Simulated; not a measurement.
## Calculated field gradients at the nuclei for H4SO5

The cell is a Materials Project structure (computed, not necessarily an observed phase).

Space group Pc (No. 7); a = 7.2297, b = 7.0496, c = 8.2598 Å, β = 106.79°.

| site | Wyckoff | site symmetry | x | y | z |
| --- | --- | --- | --- | --- | --- |
| H1 | 2a | 1 | 0.2245 | 0.8624 | 0.2813 |
| H3 | 2a | 1 | 0.6053 | 0.0665 | 0.6103 |
| H4 | 2a | 1 | 0.4203 | 0.5694 | 0.9182 |
| H7 | 2a | 1 | 0.9302 | 0.5567 | 0.9221 |
| H9 | 2a | 1 | 0.0876 | 0.9428 | 0.0919 |
| H10 | 2a | 1 | 0.2606 | 0.0829 | 0.2119 |
| H11 | 2a | 1 | 0.7495 | 0.5824 | 0.3062 |
| H12 | 2a | 1 | 0.7904 | 0.3685 | 0.2325 |
| S17 | 2a | 1 | 0.7555 | 0.9045 | 0.4653 |
| S18 | 2a | 1 | 0.2610 | 0.4069 | 0.0502 |
| O21 | 2a | 1 | 0.8367 | 0.2353 | 0.0968 |
| O22 | 2a | 1 | 0.1821 | 0.7269 | 0.4129 |
| O25 | 2a | 1 | 0.6769 | 0.8149 | 0.2972 |
| O26 | 2a | 1 | 0.3290 | 0.3135 | 0.2169 |
| O29 | 2a | 1 | 0.5704 | 0.9987 | 0.4976 |
| O30 | 2a | 1 | 0.4535 | 0.4956 | 0.0266 |
| O33 | 2a | 1 | 0.8929 | 0.0580 | 0.4635 |
| O34 | 2a | 1 | 0.1277 | 0.5655 | 0.0470 |
| O37 | 2a | 1 | 0.2227 | 0.9474 | 0.1807 |
| O38 | 2a | 1 | 0.7924 | 0.4478 | 0.3361 |

One atom of each set is listed.

All values are calculated (DFT, PBE, plane waves and PAW, scalar-relativistic, 420 eV cutoff, Γ-centred 3×3×3 k-points, Fermi–Dirac smearing 0.02 eV), not measured.

V_zz is the principal component of the electric field gradient with the largest magnitude, η = (V_xx − V_yy)/V_zz and C_Q = eQV_zz/h. ν_Q = 3|C_Q|/[2I(2I − 1)].

²H: I = 1, Q = 2.858 mb; ³³S: I = 3/2, Q = -69.40 mb; 17O: I = 5/2, Q = -25.58 mb. Quadrupole moments are those of Pyykkö's year-2017 table.

```csv
site,atoms,first shell,C_Q (MHz),η,ν_Q (MHz)
H1,2,1 O at 1.02 Å; also 1 O at 1.54 Å,0.158,0.15,0.238
H3,2,1 O at 1.01 Å; also 1 O at 1.70 Å,0.183,0.15,0.274
H4,2,1 O at 1.00 Å; also 1 O at 1.80 Å,0.203,0.14,0.305
H7,2,1 O at 1.04 Å; also 1 O at 1.50 Å,0.122,0.19,0.182
H9,2,1 O at 1.04 Å; also 1 O at 1.50 Å,0.128,0.19,0.191
H10,2,1 O at 1.01 Å; also 1 O at 1.70 Å,0.185,0.16,0.278
H11,2,1 O at 1.01 Å; also 1 O at 1.72 Å,0.185,0.15,0.278
H12,2,1 O at 1.02 Å; also 1 O at 1.57 Å,0.163,0.14,0.244
S17,2,4 O at 1.46–1.58 Å,-6.78,0.13,3.39
S18,2,4 O at 1.46–1.59 Å,-7.18,0.08,3.59
O21,2,1 S at 1.46 Å; also 1 H at 1.57 Å,-8.33,0.14,1.25
O22,2,1 S at 1.46 Å; also 1 H at 1.54 Å,-8.38,0.13,1.26
O25,2,1 S at 1.48 Å; also 2 H at 1.70–1.72 Å,-8.33,0.24,1.25
O26,2,1 S at 1.48 Å; also 2 H at 1.70–1.80 Å,-8.32,0.23,1.25
O29,2,"1 H at 1.01 Å, 1 S at 1.58 Å, angle 111°",-9.23,0.92,1.38
O30,2,"1 H at 1.00 Å, 1 S at 1.59 Å, angle 109°",-9.15,0.99,1.37
O33,2,1 S at 1.47 Å; also 1 H at 1.50 Å,-8.25,0.10,1.24
O34,2,1 S at 1.47 Å; also 1 H at 1.50 Å,-8.25,0.12,1.24
O37,2,3 H at 1.01–1.04 Å,8.60,0.16,1.29
O38,2,3 H at 1.01–1.04 Å,8.53,0.16,1.28
```

At H1, H3, H4, H7, H9 and H10 and others V_zz points along its bond to O (within 2°) in each case. At O21, O22, O25, O26, O33 and O34 V_zz points along its bond to S (within 6°) in each case. At O37 and O38 V_zz stands upright on the plane through its three neighbours (within 3°) in each case.

The largest force is 0.4 eV/Å, so the atoms aren't at the calculated equilibrium and relaxing them would move these values. Where η is near 1 the sign of V_zz means little.

The run took 85 s of wall time (85 s of CPU time) and 0.81 GiB at its peak, on 1 thread of Arm Neoverse V2 (aarch64; 8 cores open to the job, memory cap 2.5 GiB, no GPU), a shared host with a load of 0.6 a core.
